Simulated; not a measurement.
Computed with DFT PBE, scalar-relativistic, plane waves, PAW.

Structure of Ti3AlC:

```xyz
5
Lattice="4.1789 0.0000 0.0000 0.0000 4.1789 0.0000 0.0000 0.0000 4.1789" Properties=species:S:1:pos:R:3 pbc="T T T"
Ti    2.0894    2.0894    0.0000
Ti    2.0894    0.0000    2.0894
Ti    0.0000    2.0894    2.0894
Al    0.0000    0.0000    0.0000
C     2.0894    2.0894    2.0894
```

Plane waves to 420 eV, a k mesh through Γ of 8×8×8 on the computed 5-atom cell and Gaussian smearing (0.10 eV); no spin polarisation.

Levels along Γ–X–M–Γ–R–X | R–M, in eV from the Fermi level, sorted by energy at each point. Points in fractions of the primitive reciprocal vectors: Γ (0.000 0.000 0.000), X (0.000 0.500 0.000), M (0.500 0.500 0.000), R (0.500 0.500 0.500).
```tsv
point	k (1/Å, with 2π)	band 18	band 19	band 20	band 21	band 22	band 23	band 24
Γ	0.000	-1.78	-1.78	-1.50	-1.50	-1.50	1.36	1.36
-	0.107	-1.74	-1.64	-1.48	-1.47	-1.47	1.32	1.32
-	0.215	-1.62	-1.61	-1.43	-1.43	-1.43	1.16	1.25
-	0.322	-1.82	-1.42	-1.42	-1.41	-1.34	0.82	1.12
-	0.430	-2.21	-1.44	-1.44	-1.24	-1.16	0.66	0.97
-	0.537	-2.53	-1.48	-1.48	-1.14	-0.89	0.63	0.83
-	0.644	-2.59	-1.51	-1.51	-1.06	-0.66	0.65	0.72
X	0.752	-2.62	-1.52	-1.52	-1.03	-0.56	0.66	0.68
-	0.859	-2.66	-1.55	-1.52	-0.96	-0.53	0.62	0.66
-	0.967	-2.77	-1.64	-1.53	-0.79	-0.41	0.50	0.65
-	1.074	-2.86	-1.79	-1.54	-0.56	-0.24	0.38	0.61
-	1.181	-2.74	-1.97	-1.56	-0.32	-0.03	0.27	0.54
-	1.289	-2.54	-2.14	-1.57	-0.10	0.19	0.19	0.48
-	1.396	-2.37	-2.25	-1.58	0.07	0.14	0.37	0.45
M	1.504	-2.29	-2.29	-1.59	0.13	0.13	0.44	0.44
-	1.655	-2.38	-2.25	-1.58	-0.01	0.17	0.27	0.47
-	1.807	-2.50	-2.14	-1.55	-0.32	-0.10	0.31	0.57
-	1.959	-2.43	-1.96	-1.51	-0.68	-0.51	0.50	0.72
-	2.111	-2.12	-1.76	-1.46	-1.01	-0.89	0.72	0.94
-	2.263	-1.80	-1.61	-1.44	-1.27	-1.20	0.97	1.08
-	2.415	-1.70	-1.61	-1.46	-1.44	-1.42	1.22	1.26
Γ	2.567	-1.78	-1.78	-1.50	-1.50	-1.50	1.36	1.36
-	2.753	-1.64	-1.64	-1.48	-1.38	-1.38	1.12	1.31
-	2.939	-1.69	-1.69	-1.67	-1.07	-1.07	0.86	1.17
-	3.125	-2.03	-1.79	-1.79	-0.67	-0.67	0.81	1.08
-	3.311	-2.23	-1.83	-1.83	-0.24	-0.24	0.76	0.87
-	3.497	-2.12	-1.76	-1.76	0.13	0.13	0.57	0.57
-	3.683	-1.77	-1.61	-1.61	0.19	0.19	0.27	0.42
R	3.869	-1.53	-1.53	-1.53	0.07	0.07	0.07	0.45
-	4.021	-1.68	-1.66	-1.55	0.14	0.19	0.20	0.42
-	4.173	-2.00	-1.86	-1.58	0.28	0.34	0.34	0.38
-	4.324	-2.35	-1.93	-1.62	0.08	0.17	0.47	0.60
-	4.476	-2.62	-1.84	-1.62	-0.23	-0.07	0.48	0.64
-	4.628	-2.73	-1.68	-1.59	-0.59	-0.31	0.49	0.65
-	4.780	-2.67	-1.55	-1.54	-0.90	-0.49	0.59	0.66
X	4.932	-2.62	-1.52	-1.52	-1.03	-0.56	0.66	0.68
R	4.932	-1.53	-1.53	-1.53	0.07	0.07	0.07	0.45
-	5.039	-1.60	-1.60	-1.53	0.11	0.14	0.14	0.44
-	5.147	-1.78	-1.78	-1.54	0.21	0.28	0.28	0.42
-	5.254	-1.97	-1.97	-1.56	0.36	0.36	0.37	0.41
-	5.362	-2.12	-2.12	-1.57	0.30	0.30	0.45	0.45
-	5.469	-2.23	-2.23	-1.58	0.22	0.22	0.45	0.45
-	5.576	-2.28	-2.28	-1.59	0.15	0.15	0.45	0.45
M	5.684	-2.29	-2.29	-1.59	0.13	0.13	0.44	0.44
```

Cost: a run of the PBE single point behind this (5 atoms in its input) took 35 s of wall time on one thread of Intel Xeon 6975P-C (Granite Rapids), with a peak memory of 0.45 GiB. The command was `dft run input.yaml --threads 1 --pin off --max-ram 2560MiB --backend cpu --events-out ev --progress --plain --runs-dir out`. The host was shared with other jobs. The program was a development build.
